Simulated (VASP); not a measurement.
# HfO₂: 2 changes to a working input (elastic tensor)

HfO₂, Fm-3m (no. 225), 3 atoms in the cell. PBE, elastic tensor by finite differences; PAW potentials Hf_pv, O (PBE set).

This input works:

INCAR:
```
  ALGO = Normal
  EDIFF = 1E-7
  ENCUT = 600
  GGA = PE
  IBRION = 6
  ISIF = 3
  ISMEAR = 0
  KPAR = 4
  LASPH = T
  LCHARG = F
  LREAL = F
  LWAVE = F
  NELM = 120
  NFREE = 2
  NSW = 1
  POTIM = 0.015
  PREC = Accurate
  SIGMA = 0.02
```

KPOINTS:
```
Automatic mesh
0
Gamma
  8 8 8
  0 0 0
```

POSCAR:
```
HfO2
1.0
    0.0000000000      2.5354626559      2.5354626559
    2.5354626559      0.0000000000      2.5354626559
    2.5354626559      2.5354626559      0.0000000000
Hf O
1 2
Direct
    0.0000000000      0.0000000000      0.0000000000
    0.7500000000      0.7500000000      0.7500000000
    0.2500000000      0.2500000000      0.2500000000
```

Commands:
```
cat potpaw_PBE.64/Hf_pv/POTCAR potpaw_PBE.64/O/POTCAR > POTCAR
mpirun -np 4 vasp_std > vasp.out
```

Change A:

```
- KPAR = 4
+ KPAR = 1
+ NCORE = 2
```

Change B:

```
- ENCUT = 600
+ ENCUT = 240
```

How does each of the changed runs end?

## Answer

- A: VASP stops with «VASP internal routines have requested a change of the k-point set. Unfortunately, this is only possible if NPAR=number of nodes. Please remove the tag NPAR from the INCAR file and restart the calculation». Band parallelism (NCORE) with strains that lower the symmetry.
- B: The run ends normally, but its results are wrong: elastic constants off by up to 85 % of the largest value. Cutoff far too low.

The strains lower the symmetry, so the set of k points changes, which VASP can't do with NCORE above 1.

The working inputs serve as the yardstick here. Their own meshes and cutoffs needn't be converged.

Time and hardware: 4 timed runs behind this (inputs of 3 atoms; 1 unconverged or failed) lasted 14 s to 1.7 h of wall time each, on 4 MPI ranks of Intel Xeon Platinum 8259CL (Skylake/Cascade Lake). For example: PBE relaxation, 1.7 h. The hosts were shared with other jobs.
